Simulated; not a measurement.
**CsBr with Se replacing Br, one structure, two calculations**

Cell: a supercell of CsBr (CsCl type, Pm-3m) built from a computed structure from the Materials Project (it need not be an observed phase), with the ions relaxed around the defect (PBE).

Space group Fm-3m (No. 225); a = 17.3025 Å.

| site | Wyckoff | site symmetry | x | y | z |
| --- | --- | --- | --- | --- | --- |
| Cs1 | 32f | .3m | 0.3750 | 0.8750 | 0.8750 |
| Cs6 | 32f | .3m | 0.6250 | 0.1250 | 0.3750 |
| Se | 4b | m-3m | 0.5000 | 0.0000 | 0.0000 |
| Br18 | 24d | m.mm | 0.5000 | 0.2500 | 0.2500 |
| Br21 | 8c | -43m | 0.7500 | 0.2500 | 0.2500 |
| Br24 | 24e | 4m.m | 0.7500 | 0.5000 | 0.5000 |
| Br28 | 4a | m-3m | 0.0000 | 0.5000 | 0.5000 |

One atom of each set is listed; the run and its k-mesh use a cell of 32 atoms with edges of 12.23, 12.23, 12.23 Å.

First run. Level of theory: DFT, PBE, plane waves and PAW, scalar-relativistic, collinear spin, 420 eV cutoff, Γ-centred 2×2×2 k-points, Fermi–Dirac smearing 0.01 eV. Start moments as typed (μB): 1 on each Se, none on the rest.

| site | V_zz (10²¹ V/m²) | η | m (μB) |
| --- | --- | --- | --- |
| Cs1 | 0.086 | 0.00 | 0.00 |
| Se | 0.00 | – | 0.77 |
| Br18 | 0.078 | 0.52 | 0.00 |
| Br24 | 0.99 | 0.00 | 0.01 |

Second run. The same atoms and settings, except that the functional is r2SCAN and the cutoff is 500 eV.

**Question.** What does the second run give?

**Answer.** 

| site | V_zz | η | change of V_zz | m (μB) |
| --- | --- | --- | --- | --- |
| Cs1 | 0.044 | 0.00 | -0.04 | 0.00 |
| Se | 0.00 | – | 0.00 | 0.79 |
| Br18 | 0.060 | 0.40 | -0.02 | 0.00 |
| Br24 | 0.80 | 0.00 | -0.19 | 0.01 |

The largest change of V_zz is on Br24, from 0.99 to 0.80. Other sites with |V_zz| of 0.02 or less aren't listed.

The defect repeats with the cell of 32 atoms, so it feels its images: sites between two images don't show the values beside a lone defect, and zeros or small values of η there can come from the images' arrangement. The relaxation keeps the site symmetry m-3m of the start, so the impurity can't leave its site; a distortion that would localise the partly filled state isn't explored. The defect cell has no gap above 0.1 eV on its mesh, so the values can hang on the smearing and the k-mesh. Without spin–orbit coupling (the program notes it for Cs) the gradients can shift by some per cent, and by up to a factor of two, as the program warns.
For the second run: The program didn't check the stability of this electronic state in full, so a lower one may lie near.

Run times: of two timed runs behind this (inputs of 32 atoms), the shorter took 78 s of wall time and the longer 3.8 min, on 4 threads of Intel Xeon Platinum 8259CL (Skylake/Cascade Lake). Launch command: `dft run input.yaml --threads 4 --pin off --max-ram 8192MiB --backend cpu --events-out ev --progress --plain --runs-dir out`. The hosts were shared with other jobs. The program was a development build.
